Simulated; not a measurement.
# Calculated gradients around a point defect for NaF with sulfur replacing F

Defect: sulfur replacing F, cell charge -1, 54 atoms; a supercell of NaF (rock salt type, Fm-3m) built from a COD entry, with the ions relaxed around the defect (PBE).

```cif
data_Na27SF26
_symmetry_space_group_name_H-M 'Fm-3m'
_symmetry_Int_Tables_number 225
_cell_length_a 13.9200
_cell_length_b 13.9200
_cell_length_c 13.9200
_cell_angle_alpha 90.000
_cell_angle_beta 90.000
_cell_angle_gamma 90.000
loop_
_atom_site_label
_atom_site_type_symbol
_atom_site_symmetry_multiplicity
_atom_site_Wyckoff_symbol
_atom_site_fract_x
_atom_site_fract_y
_atom_site_fract_z
Na1 Na 32 f 0.3348 0.8348 0.8348
Na2 Na 24 e 0.5000 0.0000 0.8222
Na6 Na 48 h 0.8335 0.1665 0.0000
Na27 Na 4 a 0.0000 0.5000 0.5000
S S 4 b 0.5000 0.0000 0.0000
F29 F 48 i 0.6727 0.1727 0.0000
F32 F 32 f 0.8337 0.1663 0.1663
F42 F 24 e 0.0000 0.5000 0.3376
```

One atom of each set is listed; the run and its k-mesh use a cell of 54 atoms with edges of 9.84, 9.84, 9.84 Å.

Level of theory: DFT, PBE, plane waves and PAW, scalar-relativistic, 420 eV cutoff, Γ-centred 3×3×3 k-points, Fermi–Dirac smearing 0.01 eV, cell charge -1.

C_Q = eQV_zz/h, which is 24.18 MHz for Q = 1 b and V_zz = 10²¹ V/m²; η = (V_xx − V_yy)/V_zz.

Moments used: Q(33S) = -69.40 mb; Q(23Na) = 104.0 mb. A dash for C_Q marks nuclei without such a moment.

Task: List the sites by distance from the defect with their parameters.

Result: The run is not spin-polarised.

```json
{"site": "S", "atoms alike": "1", "distance (Å)": "0.00", "V_zz (10²¹ V/m²)": "0.00", "η": "–", "C_Q (MHz)": "0"}
{"site": "Na2", "atoms alike": "6", "distance (Å)": "2.48", "V_zz (10²¹ V/m²)": "-1.90", "η": "0.00", "C_Q (MHz)": "-4.77"}
{"site": "F29", "atoms alike": "12", "distance (Å)": "3.40", "V_zz (10²¹ V/m²)": "-1.69", "η": "0.32", "C_Q (MHz)": "–"}
{"site": "Na1", "atoms alike": "8", "distance (Å)": "3.98", "V_zz (10²¹ V/m²)": "0.13", "η": "0.00", "C_Q (MHz)": "0.330"}
{"site": "F42", "atoms alike": "6", "distance (Å)": "4.70", "V_zz (10²¹ V/m²)": "-0.35", "η": "0.00", "C_Q (MHz)": "–"}
{"site": "Na6", "atoms alike": "12", "distance (Å)": "5.19", "V_zz (10²¹ V/m²)": "-0.40", "η": "0.02", "C_Q (MHz)": "-0.999"}
{"site": "F32", "atoms alike": "8", "distance (Å)": "5.68", "V_zz (10²¹ V/m²)": "0.28", "η": "0.00", "C_Q (MHz)": "–"}
{"site": "Na27", "atoms alike": "1", "distance (Å)": "6.96", "V_zz (10²¹ V/m²)": "0.00", "η": "–", "C_Q (MHz)": "0"}
```

In the pure host every site is cubic and has no gradient, so all of these come from the defect and its images.

The impurity has 6 Na at 2.48 Å.

The defect repeats with the cell of 54 atoms, so it feels its images. Na6, F32 and Na27 lie about as near to a second image as to the first, so V_zz and η there (zeros too) aren't those beside a lone defect. The relaxation keeps the site symmetry m-3m of the start, so the impurity can't leave its site; a start off the site could end lower. A uniform background compensates the cell's charge.

The relaxation (4 steps) took 8.1 min of wall time (8.1 min of CPU time) and 1.7 GiB at its peak, on 1 thread of Arm Neoverse N1 (aarch64; 36 cores open to the job, memory cap 3.0 GiB, no GPU), a shared host with a load of 0.9 a core.
